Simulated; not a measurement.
# Property card for BiAu2

Theory: DFT PBE, scalar-relativistic, plane waves, PAW.

Plane waves to 420 eV, a k mesh through Γ of 8×8×8 on the computed 6-atom cell and Gaussian smearing (0.10 eV); no spin polarisation.

The structure is relaxed at this level of theory with its symmetry kept. Whether it is the stable form of this composition wasn't checked.

```cif
data_structure
_symmetry_space_group_name_H-M 'Fd-3m:1'
_symmetry_Int_Tables_number 227
_cell_length_a 8.0850
_cell_length_b 8.0850
_cell_length_c 8.0850
_cell_angle_alpha 90.000
_cell_angle_beta 90.000
_cell_angle_gamma 90.000
_cell_volume 528.49
loop_
_atom_site_label
_atom_site_type_symbol
_atom_site_symmetry_multiplicity
_atom_site_Wyckoff_symbol
_atom_site_fract_x
_atom_site_fract_y
_atom_site_fract_z
_atom_site_occupancy
Bi1 Bi 8 a 0.50000 0.00000 0.50000 1
Au1 Au 16 d 0.12500 0.62500 0.12500 1
```

```
Space group                                                       : Fd-3m (No. 227)
Volume per atom                                                   : 148.6 bohr³
Formation energy from the elements' standard states (uncorrected) : -0.056 eV/atom
Kohn–Sham band gap                                                : none (metal)
Density of states at the Fermi level                              : 1.14 states/eV per cell
Löwdin character within 0.5 eV of the Fermi level                 : Bi 6p 57 %, Au 6s 15 %, Au 5d 14 %, unprojected 12 %
Bulk modulus                                                      : 102 GPa
Its pressure derivative                                           : 5.4
Bader charges (e)                                                 : Bi (2 in the cell) 0.58, Au (4 in the cell) -0.29
```

Spin-orbit coupling is left out, which matters for the bands of heavy elements.

Cost: 11 of the runs behind this took 5.2 to 88 s of wall time each (median 13 s), on one thread of Arm Neoverse V2 (where recorded). Of these: PBE single point (8 runs), 11 to 84 s each; PBE cell relaxation, 88 s. Launch command of the longest: `dft run input.yaml --threads 1 --pin off --max-ram 2560MiB --backend cpu --events-out ev --progress --plain --runs-dir out`. Each time covers all that its run computed. Some hosts were shared, so the times are rough. The program was a development build.
